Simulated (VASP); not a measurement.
# Al2O3 (R-3) in VASP: a series of runs

One crystal, Al2O3, is run at these levels: LDA, PBE; tasks: relaxation of cell and atoms.

Program: VASP 6.6.1. These are calculated values, not measurements. Logs are shortened: lines on timing, memory, paths and dates and some standing lists are left out, and cuts for length are marked.

## Step 1: The crystal as given

The structure is trigonal, space group R-3 (No. 148). Conventional cell: a = 4.798 Å, b = 4.798 Å, c = 13.388 Å, α = 90.00°, β = 90.00°, γ = 120.00°. Al (site symmetry 3) is surrounded by 6 O at 1.83 to 2.00 Å. Around Al (site symmetry -3) lie 6 O at 1.92 Å. Al (site symmetry -3) is surrounded by 6 O at 1.91 Å. Around O (site symmetry 1) lie 4 Al at 1.83 to 2.00 Å.

Measurements of this composition are mostly on another form, of space group No. 167.

## Step 2: Relaxation of cell and atoms, LDA

INCAR reads:

```
PREC     = Accurate       # precision mode
ENCUT    = 600            # plane-wave cutoff, eV
EDIFF    = 1E-6           # SCF threshold, eV
ISMEAR   = -1             # smearing method
SIGMA    = 0.05           # smearing width, eV
LREAL    = False          # projectors in reciprocal space
LASPH    = True           # aspherical terms in the spheres
NELM     = 100            # most SCF steps
ALGO     = Normal         # electronic algorithm
ISIF     = 3              # what is computed and relaxed
LWAVE    = False          # write WAVECAR
LCHARG   = False          # write CHGCAR
IBRION   = 2              # ionic algorithm
NSW      = 40             # ionic steps
EDIFFG   = -0.01          # ionic threshold
```

KPOINTS reads:

```
Automatic mesh
0
Gamma
  7 7 7
```

POSCAR reads:

```
Al2O3
1.0
    2.3988000139      1.3849478338      4.4627087000
   -2.3988000139      1.3849478338      4.4627087000
    0.0000000000     -2.7698956675      4.4627087000
Al O
4 6
Direct
    0.6931981500      0.6931981500      0.6931981500
    0.3068018500      0.3068018500      0.3068018500
    0.5000000000      0.5000000000      0.5000000000
    0.0000000000      0.0000000000      0.0000000000
    0.1079725200      0.3960377100      0.7203614700
    0.2796385300      0.8920274800      0.6039622900
    0.6039622900      0.2796385300      0.8920274800
    0.3960377100      0.7203614700      0.1079725200
    0.7203614700      0.1079725200      0.3960377100
    0.8920274800      0.6039622900      0.2796385300
```

Potentials or basis: VASP PAW LDA potentials, release 64 (Al, O).

Started as:

```sh
$ cat potpaw_LDA.64/Al/POTCAR potpaw_LDA.64/O/POTCAR > POTCAR
$ mpirun -np 1 vasp_std > vasp.out
```

OUTCAR:

```text
PREC = Accurate
   ENCUT = 600
   EDIFF = 1E-6
   ISMEAR = -1
   LREAL = False
   LASPH = True
   NELM = 100
   ISIF = 3
   IBRION = 2
   NSW = 40
   EDIFFG = -0.01

 ion  position               nearest neighbor table
   1  0.693  0.693  0.693-   5 1.83   8 1.83   9 1.83  10 2.00   6 2.00   7 2.00   3 2.59   4 2.79
                             4 2.79   4 2.79   2 2.86   2 2.86   2 2.86   3 3.35   3 3.35   3 3.35
   2  0.307  0.307  0.307-  10 1.83   7 1.83   6 1.83   5 2.00   9 2.00   8 2.00   3 2.59   4 2.79
                             4 2.79   4 2.79   1 2.86   1 2.86   1 2.86   3 3.35   3 3.35   3 3.35
   3  0.500  0.500  0.500-   7 1.92   8 1.92   6 1.92   9 1.92   5 1.92  10 1.92   1 2.59   2 2.59
                             2 3.35   1 3.35   2 3.35   2 3.35   1 3.35   1 3.35
   4  0.000  0.000  0.000-   7 1.91   8 1.91   6 1.91   9 1.91   5 1.91  10 1.91   1 2.79   1 2.79
                             2 2.79   2 2.79   1 2.79   2 2.79
   5  0.108  0.396  0.720-   1 1.83   4 1.91   3 1.92   2 2.00
   6  0.280  0.892  0.604-   2 1.83   4 1.91   3 1.92   1 2.00
   7  0.604  0.280  0.892-   2 1.83   4 1.91   3 1.92   1 2.00
   8  0.396  0.720  0.108-   1 1.83   4 1.91   3 1.92   2 2.00
   9  0.720  0.108  0.396-   1 1.83   4 1.91   3 1.92   2 2.00
  10  0.892  0.604  0.280-   2 1.83   4 1.91   3 1.92   1 2.00

  LATTYP: Found a trigonal (rhomboedric) cell.
 ALAT       =     5.2524366679
 COS(alpha) =     0.5828459811

  Lattice vectors:

 A1 = (   2.3988000139,   1.3849478338,   4.4627087000)
 A2 = (  -2.3988000139,   1.3849478338,   4.4627087000)
 A3 = (   0.0000000000,  -2.7698956675,   4.4627087000)

Analysis of symmetry for initial positions (statically):
=====================================================================
 Subroutine PRICEL returns:
 Original cell was already a primitive cell.

 Routine SETGRP: Setting up the symmetry group for a
 trigonal (rhombohedral) supercell.

 Subroutine GETGRP returns: Found  6 space group operations
 (whereof  6 operations were pure point group operations)
 out of a pool of 12 trial point group operations.

The static configuration has the point symmetry S_6 .

Analysis of symmetry for dynamics (positions and initial velocities):
=====================================================================
 Subroutine PRICEL returns:
 Original cell was already a primitive cell.

 Routine SETGRP: Setting up the symmetry group for a
 trigonal (rhombohedral) supercell.

 Subroutine GETGRP returns: Found  6 space group operations
 (whereof  6 operations were pure point group operations)
 out of a pool of 12 trial point group operations.

The dynamic configuration has the point symmetry S_6 .

 Subroutine INISYM returns: Found  6 space group operations
 (whereof  6 operations are pure point group operations),
 and found     1 'primitive' translations

----------------------------------------------------------------------------------------

                                     Primitive cell

  volume of cell :      88.9564

  direct lattice vectors                    reciprocal lattice vectors
     2.398800014  1.384947834  4.462708700     0.208437551  0.120341476  0.074693052
    -2.398800014  1.384947834  4.462708700    -0.208437551  0.120341476  0.074693052
     0.000000000 -2.769895668  4.462708700     0.000000000 -0.240682952  0.074693052

  length of vectors
     5.252436668  5.252436668  5.252436668     0.252006618  0.252006618  0.252006618

  position of ions in fractional coordinates (direct lattice)
     0.693198150  0.693198150  0.693198150
     0.306801850  0.306801850  0.306801850
     0.500000000  0.500000000  0.500000000
     0.000000000  0.000000000  0.000000000
     0.107972520  0.396037710  0.720361470
     0.279638530  0.892027480  0.603962290
     0.603962290  0.279638530  0.892027480
     0.396037710  0.720361470  0.107972520
     0.720361470  0.107972520  0.396037710
     0.892027480  0.603962290  0.279638530

  ion indices of the primitive-cell ions
   primitive index   ion index
                 1           1
                 2           2
                 3           3
                 4           4
                 5           5
                 6           6
                 7           7
                 8           8
                 9           9
                10          10

----------------------------------------------------------------------------------------

 KPOINTS: Automatic mesh

Automatic generation of k-mesh.
 Grid dimensions read from file:
 generate k-points for:    7    7    7

 Generating k-lattice:

  Cartesian coordinates                     Fractional coordinates (reciprocal lattice)
     0.029776793  0.017191639  0.010670436     0.142857143  0.000000000  0.000000000
    -0.029776793  0.017191639  0.010670436     0.000000000  0.142857143  0.000000000
     0.000000000 -0.034383279  0.010670436    -0.000000000 -0.000000000  0.142857143

  Length of vectors
     0.036000945  0.036000945  0.036000945

  Shift w.r.t. Gamma in fractional coordinates (k-lattice)
     0.000000000  0.000000000  0.000000000

 Subroutine IBZKPT returns following result:
 ===========================================

 Found     60 irreducible k-points:

 Following reciprocal coordinates:
            Coordinates               Weight
  0.000000  0.000000  0.000000      1.000000
  0.142857  0.000000 -0.000000      6.000000
  0.285714  0.000000 -0.000000      6.000000
  0.428571  0.000000 -0.000000      6.000000
  0.142857  0.142857 -0.000000      6.000000
  0.285714  0.142857 -0.000000      6.000000
[... 16 lines left out ...]
  0.142857  0.142857  0.142857      2.000000
  0.285714  0.142857  0.142857      6.000000
 [... further k-points ...]
   k-points           NKPTS =     60   k-points in BZ     NKDIM =     60   number of bands    NBANDS=     30
   number of dos      NEDOS =    301   number of ions     NIONS =     10
   total plane-waves  NPLWV =  74088
   dimension x,y,z NGX =    42 NGY =   42 NGZ =   42
   dimension x,y,z NGXF=    84 NGYF=   84 NGZF=   84
   ions per type =               4   6
   NGX,Y,Z   is equivalent  to a cutoff of  13.29, 13.29, 13.29 a.u.
   NGXF,Y,Z  is equivalent  to a cutoff of  26.59, 26.59, 26.59 a.u.
 SYSTEM =  unknown system
   PREC   = accura    normal or accurate (medium, high low for compatibility)
   ISTART =      0    job   : 0-new  1-cont  2-samecut
   ICHARG =      2    charge: 1-file 2-atom 10-const
   ISPIN  =      1    spin polarized calculation?
   LNONCOLLINEAR =      F non collinear calculations
   LSORBIT =      F    spin-orbit coupling
   LASPH  =      T    aspherical Exc in radial PAW
   ENCUT  =  600.0 eV  44.10 Ry    6.64 a.u.  10.49 10.49 10.49*2*pi/ulx,y,z
   NELM   =    100;   NELMIN=  2; NELMDL= -5     # of ELM steps
   EDIFF  = 0.1E-05   stopping-criterion for ELM
   LREAL  =      F    real-space projection
   EDIFFG = -.1E-01   stopping-criterion for IOM
   NSW    =     40    number of steps for IOM
   IBRION =      2    ionic relax: 0-MD 1-quasi-New 2-CG
   NFREE  =      1    steps in history (QN), initial steepest desc. (CG)
   ISIF   =      3    stress and relaxation
   ISYM   =      2    0-nonsym 1-usesym 2-fastsym
   POTIM  = 0.5000    time-step for ionic-motion
   TEBEG  =    0.0;   TEEND  =   0.0 temperature during run
   PSTRESS=    0.0 pullay stress
   NELECT =      48.0000    total number of electrons
   NUPDOWN=      -1.0000    fix difference up-down
   EMIN   =  10.00;   EMAX   =-10.00  energy-range for DOS
   EFERMI =   0.00;   METHOD = LEGACY
   ISMEAR =    -1;   SIGMA  =   0.05  broadening in eV -4-tet -1-fermi 0-gaus
   EFERMI_NEDOS =   21; number of points for ismear=-14 and -15
   IALGO  =     38    algorithm
   IMIX   =      4    mixing-type and parameters
     AMIX     =   0.40;   BMIX     =  1.00
     AMIX_MAG =   1.60;   BMIX_MAG =  1.00
  volume/ion in A,a.u.               =       8.90        60.03
  Fermi-wavevector in a.u.,A,eV,Ry     =   1.332793  2.518614 24.168548  1.776338
  Thomas-Fermi vector in A             =   2.461701
   LORBIT       =      0    0 simple, 1 ext, 2 COOP (PROOUT), +10 PAW based schemes
   GGA     = CA    functional components
   LHFCALC =     F    Hartree Fock is set to
   AEXX    =    0.0000 exact exchange contribution
   IVDW    =     0    specifies the selected vdW correction
   LEPSILON=     F    determine dielectric tensor
   LRPA    =     F    only Hartree local field effects (RPA)
 conjugate gradient relaxation of ions
 non-spin polarized calculation
  energy-cutoff  :      600.00
  volume of cell :       88.96
 maximum number of plane-waves:      3000
 NGX is ok and might be reduce to    42
   NGX = 21   NGY = 21   NGZ = 21

--------------------------------------- Ionic step        1  -------------------------------------------

 number of electron      47.9999995 magnetization

 Free energy of the ion-electron system (eV)
  ---------------------------------------------------
  ext. energy  EPLUGINS =         0.00000000
  ---------------------------------------------------
  free energy    TOTEN  =       -82.27867946 eV

  energy without entropy =      -82.27867946  energy(sigma->0) =      -82.27867946

------------------------ aborting loop because EDIFF is reached ----------------------------------------

  FORCE on cell =-STRESS in cart. coord.  units (eV):
  Direction    XX          YY          ZZ          XY          YZ          ZX
  --------------------------------------------------------------------------------------
  -------------------------------------------------------------------------------------
  Total       -1.9387710     -1.9387710     -1.8456160     -0.0000000     -0.0000000     -0.0000000
  in kB      -34.9188439    -34.9188439    -33.2410453     -0.0000000     -0.0000000     -0.0000000
  external PRESSURE =     -34.3595777 kB  Pullay stress =       0.0000000 kB
[... 293 lines left out ...]
  energy  without entropy=      -82.2946268172  energy(sigma->0) =      -82.29462682

--------------------------------------- Ionic step        8  -------------------------------------------

 number of electron      47.9999993 magnetization

 Free energy of the ion-electron system (eV)
  ---------------------------------------------------
  ext. energy  EPLUGINS =         0.00000000
  ---------------------------------------------------
  free energy    TOTEN  =       -82.29471446 eV

  energy without entropy =      -82.29471446  energy(sigma->0) =      -82.29471446

 E-fermi :   6.4155     XC(G=0): -11.9212

 val. band max:        5.3036101612   @ k =  -0.1429   0.1429   0.0000
 cond. band min:      11.4649938947   @ k =   0.0000   0.0000   0.0000
 fundamental gap:      6.1613837335
 Fermi energy:         6.4154605682

 k-point     1 :       0.0000    0.0000    0.0000
  band No.  band energies     occupation
      1     -13.8120      2.00000
      2     -11.2623      2.00000
      3     -10.9000      2.00000
      4     -10.9000      2.00000
      5     -10.8771      2.00000
      6     -10.8771      2.00000
[... 781 lines left out ...]
     29      16.6157      0.00000
     30      17.1350      0.00000

 [... further k-points ...]

------------------------ aborting loop because EDIFF is reached ----------------------------------------

  FORCE on cell =-STRESS in cart. coord.  units (eV):
  Direction    XX          YY          ZZ          XY          YZ          ZX
  --------------------------------------------------------------------------------------
  -------------------------------------------------------------------------------------
  Total        0.0040078      0.0040078     -0.0102549      0.0000000     -0.0000000     -0.0000000
  in kB        0.0733765      0.0733765     -0.1877491      0.0000000     -0.0000000     -0.0000000
  external PRESSURE =      -0.0136654 kB  Pullay stress =       0.0000000 kB
[... 25 lines left out ...]
  FREE ENERGIE OF THE ION-ELECTRON SYSTEM (eV)
  ---------------------------------------------------
  free  energy   TOTEN  =       -82.2947144553 eV

  energy  without entropy=      -82.2947144552  energy(sigma->0) =      -82.29471446

 reached required accuracy - stopping structural energy minimisation
```

Run time: 7.1 min. Hardware: 1 thread of Intel Xeon 6975P-C (Granite Rapids), shared host; peak memory 0.31 GiB.

What came out:

```
Free energy                            : -82.2947 eV
Relaxed volume                         : 8.75 Å³/atom
Relaxed cell                           : a = 5.219 Å, b = 5.219 Å, c = 5.219 Å, α = 54.46°, β = 54.46°, γ = 54.46°
Space group after relaxing (to 0.05 Å) : R-3 (No. 148)
Energy gained by relaxing              : 1.6 meV/atom
Ionic steps                            : 8
Pressure after relaxing                : 0.0 GPa
Largest force after relaxing           : 0.004 eV/Å
Band gap on the k mesh                 : 6.16 eV, indirect (least direct gap 6.18 eV)
```

Forces in eV/Å, atoms in the order of the input:
```
Al   0.000  0.000  0.004
Al   0.000  0.000 -0.004
Al   0.000  0.000  0.000
Al   0.000  0.000  0.000
O    0.002  0.003 -0.003
O    0.003 -0.001  0.003
O   -0.001  0.003  0.003
O    0.001 -0.003 -0.003
O   -0.003  0.001 -0.003
O   -0.002 -0.003  0.003
```

The path:
| step | energy change (eV) | largest force (eV/Å) | pressure (GPa) | volume (Å³) |
| --- | --- | --- | --- | --- |
| 1 | 0.0000 | 0.0760 | -3.44 | 88.96 |
| 2 | -0.0015 | 0.1961 | 3.40 | 86.52 |
| 3 | -0.0142 | 0.0921 | -0.02 | 87.69 |
| 4 | -0.0155 | 0.0522 | -0.02 | 87.58 |
| 5 | -0.0156 | 0.0552 | -0.03 | 87.57 |
| 6 | -0.0159 | 0.0342 | 0.01 | 87.52 |
| 7 | -0.0159 | 0.0263 | 0.02 | 87.51 |
| 8 | -0.0160 | 0.0044 | 0.00 | 87.51 |

Final structure:
```yaml
crystal:
  lattice:
    - [2.38779, 1.37859, 4.43078]
    - [-2.38779, 1.37859, 4.43078]
    - [0.00000, -2.75718, 4.43078]
  atoms:
    - { symbol: Al, position: [0.69376, 0.69376, 0.69376] }
    - { symbol: Al, position: [0.30624, 0.30624, 0.30624] }
    - { symbol: Al, position: [0.50000, 0.50000, 0.50000] }
    - { symbol: Al, position: [0.00000, 0.00000, 0.00000] }
    - { symbol: O, position: [0.10894, 0.39533, 0.72087] }
    - { symbol: O, position: [0.27913, 0.89106, 0.60467] }
    - { symbol: O, position: [0.60467, 0.27913, 0.89106] }
    - { symbol: O, position: [0.39533, 0.72087, 0.10894] }
    - { symbol: O, position: [0.72087, 0.10894, 0.39533] }
    - { symbol: O, position: [0.89106, 0.60467, 0.27913] }
```

Caveat: an odd mesh through Γ misses points on the zone boundary, where band edges often lie.

## Step 3: Relaxation of cell and atoms, PBE, target pressure 2 GPa, at which the enthalpy is minimised

INCAR reads:

```
PREC = Accurate
ENCUT = 600
EDIFF = 1E-6
ISMEAR = -1
SIGMA = 0.05
LREAL = F
LASPH = T
NELM = 60
ALGO = Normal
ISIF = 3
LWAVE = F
LCHARG = F
GGA = PE
IBRION = 2
NSW = 40
EDIFFG = -0.01
PSTRESS = 20
```

KPOINTS reads:

```
regular mesh
0
Gamma
  5 5 5
```

POSCAR is that of step 2.

Potentials or basis: VASP PAW PBE potentials, release 64 (Al, O).

Started as:

```sh
$ cat potpaw_PBE.64/Al/POTCAR potpaw_PBE.64/O/POTCAR > POTCAR
$ mpirun -np 1 vasp_std > vasp.out
```

Run time: 2.9 min. Hardware: 1 thread of Intel Xeon 6975P-C (Granite Rapids), shared host; peak memory 0.29 GiB.

Results (log left out):

* Free energy: -74.1618 eV
* Relaxed volume: 9.10 Å³/atom
* Relaxed cell: a = 5.293 Å, b = 5.293 Å, c = 5.293 Å, α = 54.33°, β = 54.33°, γ = 54.33°
* Space group after relaxing (to 0.05 Å): R-3 (No. 148)
* Energy change on relaxing (the enthalpy is what falls): -6.4 meV/atom
* Ionic steps: 7
* Pressure after relaxing: 2.0 GPa
* Largest force after relaxing: 0.005 eV/Å
* Band gap on the k mesh: 5.79 eV, indirect (least direct gap 5.80 eV)

Forces on the atoms (eV/Å):
```
Al   0.000  0.000  0.005
Al   0.000  0.000 -0.005
Al   0.000  0.000  0.000
Al   0.000  0.000  0.000
O    0.001  0.000 -0.004
O    0.000 -0.001  0.004
O    0.001  0.001  0.004
O   -0.001 -0.001 -0.004
O    0.000  0.001 -0.004
O   -0.001  0.000  0.004
```

Step by step:
```
step  energy change (eV)  largest force (eV/Å)  pressure (GPa)  volume (Å³)
   1              0.0000                0.2434            7.63        88.96
   2             -0.0471                0.3226           -3.27        93.04
   3             -0.0623                0.0607            2.06        90.91
   4             -0.0618                0.0608            2.18        90.87
   5             -0.0635                0.0141            2.08        90.97
   6             -0.0634                0.0137            2.07        90.96
   7             -0.0641                0.0051            1.97        91.02
```

Final structure:
```
Al O
1.0
     2.41689    1.39539    4.49797
    -2.41689    1.39539    4.49797
     0.00000   -2.79078    4.49797
Al O
4 6
Cartesian
  0.0000 0.0000 9.3588
  0.0000 0.0000 4.1352
  0.0000 0.0000 6.7470
  0.0000 0.0000 0.0000
  -0.6968 -1.3092 5.5111
  -1.4822 -0.0511 7.9828
  0.7853 -1.2581 7.9828
  -0.7853 1.2581 5.5111
  1.4822 0.0511 5.5111
  0.6968 1.3092 7.9828
```

Levels at points of the mesh, in eV from the valence-band top:
| k point | band 20 | band 21 | band 22 | band 23 | band 24 | band 25 | band 26 | band 27 | band 28 | band 29 |
| --- | --- | --- | --- | --- | --- | --- | --- | --- | --- | --- |
| (0.00, 0.00, 0.00) | -0.74 | -0.74 | -0.04 | -0.02 | -0.02 | 5.79 | 8.84 | 10.64 | 11.49 | 11.49 |

Caveat: the cell is relaxed towards a set pressure, so the enthalpy falls and the energy may rise; an odd mesh through Γ misses points on the zone boundary, where band edges often lie.
